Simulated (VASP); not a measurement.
A VASP 6.6.1 single-point calculation on H₄C

INCAR

```
ISIF = 2
ISMEAR = -1
ENCUT = 520
METAGGA = RTPSS
BMIX = 2
NELM = 120
PREC = Accurate
LCHARG = .FALSE.
LREAL = .FALSE.
LASPH = .TRUE.
LWAVE = .FALSE.
EDIFF = 1E-7
IBRION = -1
SIGMA = 0.02
NBANDS = 12
NSW = 0
```

KPOINTS

```
KPOINTS created by Atomic Simulation Environment
0
Gamma
8 8 8
0 0 0
```

POSCAR

```
H  C
 1.0000000000000000
    -2.2526877390658888    2.2526877390658888    2.2526877390658888
     2.2526877390658888   -2.2526877390658888    2.2526877390658888
     2.2526877390658888    2.2526877390658888   -2.2526877390658888
 H   C
   4   1
Cartesian
  1.6240248471668810  1.6240248471668810 -1.6240248471668810
 -1.6240248471668810  1.6240248471668810  1.6240248471668810
  1.6240248471668810 -1.6240248471668810  1.6240248471668810
  0.6286628918990079  0.6286628918990079  0.6286628918990079
  0.0000000000000000  0.0000000000000000 -0.0000000000000000
```

The recommended PBE PAW datasets give the neutral cell 8 valence electrons.

Command

```
mpirun -np 1 vasp_std
```

OSZICAR

```
N       E                     dE             d eps       ncg     rms          rms(c)
DAV:   1     0.275720012137E+03    0.27572E+03   -0.11995E+06   696   0.226E+06
DAV:   2     0.154451251833E+03   -0.12127E+03   -0.11626E+03  1392   0.706E+03
DAV:   3     0.922848977053E+02   -0.62166E+02   -0.60379E+02  1376   0.864E+02
DAV:   4     0.610368784061E+02   -0.31248E+02   -0.30782E+02  1392   0.196E+03
DAV:   5     0.392332363448E+02   -0.21804E+02   -0.20767E+02  1392   0.661E+02    0.803E+01
DAV:   6    -0.200664840258E+02   -0.59300E+02   -0.56901E+02   760   0.162E+02    0.209E+01
DAV:   7    -0.294741822461E+02   -0.94077E+01   -0.97930E+01   836   0.857E+01    0.266E+01
DAV:   8    -0.303339599612E+02   -0.85978E+00   -0.35054E+00   876   0.121E+01    0.307E+01
DAV:   9    -0.252476270380E+02    0.50863E+01   -0.35193E+01   784   0.252E+01    0.389E+00
DAV:  10    -0.254237316007E+02   -0.17610E+00   -0.13250E+00   868   0.700E+00    0.285E+00
DAV:  11    -0.256078498706E+02   -0.18412E+00   -0.32332E-01   736   0.407E+00    0.351E+00
DAV:  12    -0.255367121891E+02    0.71138E-01   -0.17905E-01   820   0.196E+00    0.105E+00
DAV:  13    -0.255676601618E+02   -0.30948E-01   -0.10565E-01   736   0.200E+00    0.307E-01
DAV:  14    -0.255684819352E+02   -0.82177E-03   -0.19839E-03   872   0.343E-01    0.232E-01
DAV:  15    -0.255690466603E+02   -0.56473E-03   -0.21097E-03   728   0.317E-01    0.195E-02
DAV:  16    -0.255690796136E+02   -0.32953E-04   -0.70974E-05   864   0.610E-02    0.984E-03
DAV:  17    -0.255690893541E+02   -0.97405E-05   -0.32067E-05   744   0.393E-02    0.211E-02
DAV:  18    -0.255690866461E+02    0.27080E-05   -0.16990E-05   820   0.180E-02    0.531E-03
DAV:  19    -0.255690868645E+02   -0.21844E-06   -0.10237E-06   772   0.712E-03    0.988E-04
DAV:  20    -0.255690869121E+02   -0.47627E-07   -0.62880E-08   776   0.228E-03
   1 F= -.25569087E+02 E0= -.25569087E+02  d E =-.354947E-11
```

From OUTCAR

```
k-points           NKPTS =     29   k-points in BZ     NKDIM =     29   number of bands    NBANDS=     12

   NELECT =       8.0000    total number of electrons

   dimension x,y,z NGX =    30 NGY =   30 NGZ =   30
   dimension x,y,z NGXF=    60 NGYF=   60 NGZF=   60

  energy-cutoff  :      520.00
  volume of cell :       45.73
      direct lattice vectors                 reciprocal lattice vectors
    -2.252687739  2.252687739  2.252687739     0.000000000  0.221957083  0.221957083
     2.252687739 -2.252687739  2.252687739     0.221957083  0.000000000  0.221957083
     2.252687739  2.252687739 -2.252687739     0.221957083  0.221957083  0.000000000

 k-points in reciprocal lattice and weights: KPOINTS created by Atomic Simulation Env
   0.00000000  0.00000000  0.00000000       0.002
   0.12500000  0.00000000  0.00000000       0.023
   0.25000000  0.00000000  0.00000000       0.023
   0.37500000  0.00000000  0.00000000       0.023
   0.50000000  0.00000000  0.00000000       0.012
   0.12500000  0.12500000  0.00000000       0.047
   0.25000000  0.12500000  0.00000000       0.094
   0.37500000  0.12500000  0.00000000       0.094
   ...

 E-fermi :  -5.7848

 k-point     1 :       0.0000    0.0000    0.0000
  band No.  band energies     occupation
      1     -15.2761      2.00000
      2      -6.2517      2.00000
      3      -6.2517      2.00000
      4      -6.2517      2.00000
      5       2.3332      0.00000
      6       6.9490      0.00000
      7       6.9490      0.00000
      8       6.9490      0.00000
      9      12.2167      0.00000
     10      12.2167      0.00000
     11      12.7579      0.00000
     12      12.7579      0.00000

 k-point     2 :       0.1250    0.0000    0.0000
  band No.  band energies     occupation
      1     -15.2112      2.00000
      2      -6.4758      2.00000
      3      -6.3266      2.00000
      4      -6.2557      2.00000
      5       2.6588      0.00000
      6       6.6526      0.00000
      7       6.8274      0.00000
      8       7.3576      0.00000
      9      10.7948      0.00000
     10      11.4800      0.00000
     11      13.4722      0.00000
     12      14.0711      0.00000

 k-point     3 :       0.2500    0.0000    0.0000
  band No.  band energies     occupation
      1     -15.0475      2.00000
      2      -6.9907      2.00000
      3      -6.4997      2.00000
      4      -6.2669      2.00000
      5       3.3987      0.00000
      6       6.0865      0.00000
      7       6.4687      0.00000
      8       8.4924      0.00000
      9      10.4337      0.00000
     10      11.0898      0.00000
     11      15.0288      0.00000
     12      15.2690      0.00000

 k-point     4 :       0.3750    0.0000    0.0000
  band No.  band energies     occupation
      1     -14.8698      2.00000
      2      -7.4805      2.00000
      3      -6.6623      2.00000
      4      -6.2784      2.00000
      5       3.9630      0.00000
      6       5.6432      0.00000
      7       6.3646      0.00000
      8      10.0970      0.00000
      9      10.8943      0.00000
     10      11.1744      0.00000
     11      13.1773      0.00000
     12      14.5461      0.00000

 ...

  Total        0.3996148      0.3996148      0.3996148      0.0000000     -0.0000000      0.0000000
  in kB       14.0019723     14.0019723     14.0019723      0.0000000     -0.0000000      0.0000000
  external PRESSURE =      14.0019723 kB  Pullay stress =       0.0000000 kB

 POSITION                                       TOTAL-FORCE (eV/Angst)
 -----------------------------------------------------------------------------------
      1.62402      1.62402     -1.62402        -0.077484     -0.077484      0.077484
     -1.62402      1.62402      1.62402         0.077484     -0.077484     -0.077484
      1.62402     -1.62402      1.62402        -0.077484      0.077484     -0.077484
      0.62866      0.62866      0.62866         0.077484      0.077484      0.077484
      0.00000      0.00000      0.00000        -0.000000      0.000000      0.000000
 -----------------------------------------------------------------------------------
    total drift:                               -0.000000     -0.000000     -0.000000

  FREE ENERGIE OF THE ION-ELECTRON SYSTEM (eV)
  ---------------------------------------------------
  free  energy   TOTEN  =       -25.5690869121 eV

  energy  without entropy=      -25.5690869121  energy(sigma->0) =      -25.56908691
```

It converged. Results: gap between bands v and c on the k mesh 8.58 eV; least direct gap on the k mesh 8.58 eV; pressure 1.4 GPa; largest force 0.13 eV/Å. Band v is the last that the valence electrons fill when counted band by band, and c is the next.

On sound settings PBE gives a gap of 7.95 eV on its mesh and a pressure of 1.8 GPa for the intended cell.

The run took about 82 s on one core of a shared host (Intel Xeon Platinum 8488C) and held 0.17 GiB at most.
